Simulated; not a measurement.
An inverse problem

Cell vectors (Å):

```
0.0000 3.0827 3.0827
3.0827 0.0000 3.0827
3.0827 3.0827 0.0000
```

```json
{"atom": "Y", "a": "0.5000", "b": "0.5000", "c": "0.5000"}
{"atom": "X", "a": "0.0000", "b": "0.0000", "c": "0.0000"}
```

Computed with r²SCAN, all-electron LAPW, scalar-relativistic. k mesh 12×12×12, strains of ±0.005, Fermi-Dirac smearing of 0.080 eV.

Elastic constants of a crystal by Kohn-Sham DFT: slopes of the stress over finite engineering strains of the given cell, Voigt indices, Cartesian axes as in the cell vectors.

| index | elastic (GPa) |
| --- | --- |
| 11 | 166.2 |
| 12 | 15.6 |
| 44 | 11.3 |

Task: All X atoms are one element. Which one was computed?

Result: Te; the crystal is YTe (Fm-3m).

Known limits: responses of metals move with mesh and smearing; the softest shear constant rests on one k mesh, and a soft shear can herald a distortion on cooling.

Time and hardware: the r2SCAN elastic-constant run behind this (2 atoms in its input) needed 6.4 min (wall time) on one thread of Intel Xeon 6975P-C (Granite Rapids), with a peak memory of 1.3 GiB. The host was shared, so the time is rough. The program was a development build.
